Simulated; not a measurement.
## NaFeF3: single run

Run with:

```bash
dft run input.yaml --threads 1 --pin off --max-ram 2560MiB --backend cpu --events-out ev --progress --plain --runs-dir out
```

input.yaml:

```yaml
crystal:
  lattice:
    - [3.123526, 0.0, 0.0]
    - [1.561763, -5.081228, 0.0]
    - [0.0, 0.0, -7.424962]
  atoms:
    - { symbol: Na, position: [0.7457, 0.5086, 0.75] }
    - { symbol: Na, position: [0.2543, 0.4914, 0.25] }
    - { symbol: Fe, position: [0.0, 0.0, 0.0] }
    - { symbol: Fe, position: [0.0, 0.0, 0.5] }
    - { symbol: F, position: [0.0842, 0.8316, 0.75] }
    - { symbol: F, position: [0.9158, 0.1684, 0.25] }
    - { symbol: F, position: [0.6278, 0.7444, 0.0563] }
    - { symbol: F, position: [0.3722, 0.2556, 0.5563] }
    - { symbol: F, position: [0.3722, 0.2556, 0.9437] }
    - { symbol: F, position: [0.6278, 0.7444, 0.4437] }
  symmetry: { tolerance: 0.0003 }
kpoints:
  mp_grid: { grid: [6, 6, 3], shift: [0, 0, 0] }
magnetization:
  spin_polarized: false
scf:
  occupations: { method: gaussian, width: 0.005 }
hamiltonian:
  pseudopotentials: { kind: paw }
  xc: pbe
  dispersion: d3bjatm
basis:
  ecutwfc: 420
output:
  forces: true
  stress: true
  eigenvalues: true
```

Origin of the cell: a database entry, scaled a little.

Output (shortened):

```
Pseudopotentials: kind: paw
Pseudopotential: Na, paw, valence charge 9, recommended cutoff 420 eV (normal), Na.paw
Pseudopotential: Fe, paw, valence charge 16, recommended cutoff 420 eV (normal), Fe.paw
Pseudopotential: F, paw, valence charge 7, recommended cutoff 420 eV (normal), F.paw
Functional definition: PBE
  exchange = pbe_x(kappa = kappa, mu = beta*pi^2/3)
  correlation = pbe_c(beta = beta)
Crystal: 10 atoms, lattice volume = 117.844 Å³
Basis set: ecut = 420 eV, 2305 PW (Γ), exchange–correlation on 48×72×100 points (8 copies of the dense FFT grid, shifted against one another)
Bands: 56, of which v1, the nominal top of the filled ones, is band 46 counted from 1 (45 counted from 0)
Symmetry: 8 space group operations
Space group: Cmcm (ITA 63), of the structure as read, at distance tolerance 1.5e-3 Å
[… 7 lines left out …]
Initial density: superposition of atomic densities (neutral atoms: chi_scale 0, normalization atom), corrected by the library's trained network
Functional: x = pbe(κ = 0.804, μ = 0.219515), c = pbe(β = 0.066725)
SCF iter   1: F=—  HF=-16787.908630 eV  Δρ=3.75e-3  dr2=3.61e-3
SCF iter   2: F=—  HF=-16787.912991 eV  Δρ=1.90e-3  dr2=9.21e-4  defer=145
SCF iter   3: F=—  HF=-16787.913745 eV  Δρ=8.82e-4  dr2=3.05e-4  defer=67
SCF iter   4: F=—  HF=-16787.913931 eV  Δρ=3.39e-4  dr2=7.46e-5  defer=67
SCF iter   5: F=—  HF=-16787.913918 eV  Δρ=1.05e-4  dr2=8.77e-6  defer=67
SCF iter   6: F=—  HF=-16787.913921 eV  Δρ=6.55e-5  dr2=1.97e-6  defer=67
SCF iter   7: F=—  HF=-16787.913921 eV  Δρ=2.45e-5  dr2=4.53e-7  defer=67
SCF iter   8: F=-16787.913921 eV  HF=-16787.913921 eV  Δρ=8.43e-6  dr2=7.51e-8
SCF 1 converged in 8 iterations: F = -16787.913921 eV  dr2 = 7.51e-8
SCF converged after 8 iterations
Free energy (F): -16787.913921 eV
Harris-Foulkes:  -16787.913921 eV  (|F-HF|=5.70e-9)
Internal energy: -16787.913921 eV  (E = F + TS)
E sigma→0 (E₀):  -16787.913921 eV
Fermi energy:    7.389782 eV
--- Per-component energies (eV) ---
  E_band       = -1313.525251
  E_kinetic    = 2167.076185
  E_local      = -11525.594870  (includes V_loc(G=0)·N_el)
  E_nonlocal   = 1125.490884
  E_hartree    = 4503.266800
  E_xc         = -785.901621
  E_vxc        = -1008.282842  (∫ρ·V_xc dr)
  E_paw        = -4466.123104  (= ΣΔE_a)
  E_vpaw       = -1078.748468  (= ΣTr[D̂ρ^β])
  E_aug_tail   = 0.013724  (compensation charges beyond the density's cutoff)
  E_ewald      = -7804.931103
  E_disp       = -1.210816  (pairwise vdW)
  E_smearing   = -0.000000  (= −TS)
  Σ components = -16787.913921   (vs F -16787.913921, Δ=0.00e0)
--- Forces (eV/Å), atoms counted from 1 ---
  atom   1  Na     0.000000     0.091045     0.000000
  atom   2  Na     0.000000    -0.091045     0.000000
  atom   3  Fe     0.000000    -0.000000     0.000000
  atom   4  Fe     0.000000    -0.000000     0.000000
  atom   5  F      0.000000    -0.697409     0.000000
  atom   6  F      0.000000     0.697409     0.000000
  atom   7  F      0.000000    -0.793346     0.219561
  atom   8  F      0.000000     0.793346     0.219561
  atom   9  F      0.000000     0.793346    -0.219561
  atom  10  F      0.000000    -0.793346    -0.219561
  max |Σ_I F_I| component: 3.33e-16 eV/Å
--- Stress (GPa, compression-positive) ---
       -9.150325       0.000000       0.000000
        0.000000      -8.006649       0.000000
        0.000000       0.000000      -7.457196
  P = ⅓ Tr σ = -8.2047 GPa (-82.047 kbar)
```

Time: 17 s of wall time on 1 CPU thread(s) of a shared host, from the program's own first density.
